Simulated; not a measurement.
Put TiSiIr in P4/mmm (No. 123): Ti on 1c; Si on 1b; Ir on 1a.

Theory: DFT PBE, scalar-relativistic, plane waves, PAW. Cutoff 420 eV, Γ-centred mesh, Gaussian smearing, collinear spin.

Formation energies are uncorrected and refer to the elements' standard structures at the same level.

Question: Give the relaxed lattice parameters and positions.

Answer:

Space group P4/mmm (No. 123). a = 3.603 Å, b = 3.603 Å, c = 4.578 Å, α = 90.00°, β = 90.00°, γ = 90.00°
```tsv
atom	site	symmetry	x	y	z
Ti	1c	4/mmm	0.5000	0.5000	0.0000
Si	1b	4/mmm	0.0000	0.0000	0.5000
Ir	1a	4/mmm	0.0000	0.0000	0.0000
```

Ti is surrounded by 4 Ir at 2.55 Å; Si has 2 Ir at 2.29 Å; Ir has 2 Si at 2.29 Å and 4 Ti at 2.55 Å. Another local minimum with the same sites may exist.

Question: Where does its energy lie, and is it a metal?

Answer: The energy over the elements is 0.00 eV/atom and the gap on the 14×14×10 mesh of the 3-atom cell is 0 eV (a metal). The net moment per atom is 0.15 μB and the moment by site is Ti 0.3 μB. The formation energy is too near zero to say whether this cell lies below the elements.

The last run used collinear spin and Gaussian smearing of 0.10 eV. For metals, differences of a few meV/atom aren't resolved. These runs have no spin–orbit coupling, which can matter for Ir. Another magnetic order may lie lower. Symmetry constrained the relaxation, so the result can be a saddle point. Another cell of TiSiIr relaxed alike but without spin, in Pnma (a Materials Project cell), lies 1.00 eV/atom lower, so this cell isn't the stable form at this level. Site moments count only spheres around the atoms; the net moment includes the space between them.

Wall times, where recorded: PBE single point (2 runs, 3 atoms), 1.9 to 9.4 s each; PBE cell relaxation (3 runs, 3 to 12 atoms), 11 s to 12 min each. They ran on one thread of Arm Neoverse V1. Launch command: `dft run input.yaml --threads 1 --pin off --max-ram 2560MiB --backend cpu --events-out ev --progress --plain --runs-dir out`. This isn't a like-for-like benchmark. The hosts were shared with other jobs. The program was a development build.
